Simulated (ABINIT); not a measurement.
The system is BP.

```xyz
4
Lattice="3.1883 0.0000 0.0000 -1.5942 2.7612 0.0000 0.0000 0.0000 5.2901" Properties=species:S:1:pos:R:3 pbc="T T T"
P     0.0000    1.8408    1.9816
P     1.5942    0.9204    4.6267
B     0.0000    1.8408    0.0022
B     1.5942    0.9204    2.6472
```

Measurements of this composition are mostly on another form, of space group No. 216.

Base run:

| Property | Result |
| --- | --- |
| Program | ABINIT 10.8.3 (patched build) |
| Functional | PBEsol |
| Potentials or basis | JTH PAW PBE v2.0 |
| Cutoff | 544 eV |
| k mesh | 10 × 10 × 5 |
| Occupations | fermi-dirac, width 0.05 eV |
| Spin | no spin polarisation |

Its results: band gap on the k mesh 1.01 eV, indirect (least direct gap 2.69 eV); pressure -1.3 GPa; largest force 0.008 eV/Å.

Task: The run is repeated on the same cell with these changes: functional from PBEsol to LDA; potentials or basis from JTH PAW PBE v2.0 to JTH PAW LDA v2.0. What comes out?

Result: Band gap on the k mesh 1.06 eV, indirect (least direct gap 2.72 eV); pressure -4.9 GPa; largest force 0.004 eV/Å.

Caveats: the mesh misses the band edges, which the band path finds closer together; the PAW data sets were made with another functional, which shifts forces and pressure a little (some runs).

Wall time of the runs with 4 atoms in the input: LDA band structure, 41 s; PBEsol band structure, 50 s. They ran on one thread of Arm Neoverse V1. Launch command: `abinit run.abi > log 2>&1`. This isn't a like-for-like benchmark. The hosts were shared, so the times are rough.
